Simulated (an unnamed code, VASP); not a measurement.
CdTe: VASP beside the unnamed code

```xyz
4
Lattice="4.6022 0.0000 0.0000 -2.3011 3.9856 0.0000 0.0000 0.0000 7.5514" Properties=species:S:1:pos:R:3 pbc="T T T"
Te    2.3011    1.3285    6.6047
Te    0.0000    2.6571    2.8290
Cd    2.3011    1.3285    3.7785
Cd    0.0000    2.6571    0.0028
```

Change from the starting cell: volume scaled by 0.98.

Alike in both runs: task single point; functional PBEsol; k mesh 7 × 7 × 4; occupations fermi-dirac, width 0.05 eV; no spin polarisation.

|  | VASP | unnamed code |
| --- | --- | --- |
| version | VASP 6.6.1 | unnamed code |
| potentials or method | VASP PAW PBE potentials, release 64 (Te, Cd) | unnamed-code PAW |
| plane-wave cutoff (eV) | 520 | 420 |
| valence electrons in the cell | 36 | 72 |

|  | VASP | unnamed code | unnamed code less VASP |
| --- | --- | --- | --- |
| gap on the k mesh at the Fermi level (eV) | 0.65 | 0.65 | -0.001 |
| least direct gap on the mesh (eV) | 0.65 | 0.65 | -0.001 |
| pressure (GPa) | -0.4 | -0.5 | -0.15 |

The two sets of potentials don't hold the same shells in valence.

Caveats: spin-orbit coupling is left out, which moves the levels of the heavy elements; the PAW data sets were made with another functional, which shifts forces and pressure a little (VASP); odd divisions of the mesh miss points on the zone boundary, where band edges often lie, so the gap on the mesh can be too wide (unnamed code); the PAW data sets come from PBE, with cores solved anew for the run's functional, which leaves a small shift of forces and pressure (unnamed code).

Run times:

- unnamed code: 16 s of wall time on 1 thread of an Intel Xeon at 2.3 GHz, started by `dft run input.yaml --threads 1 --pin off --max-ram 3584MiB --backend cpu --events-out ev --progress --plain --runs-dir out`.

Each time is that of a single run on a shared host, so it is rough. A time includes anything else that the run computed. The unnamed code was a development build.
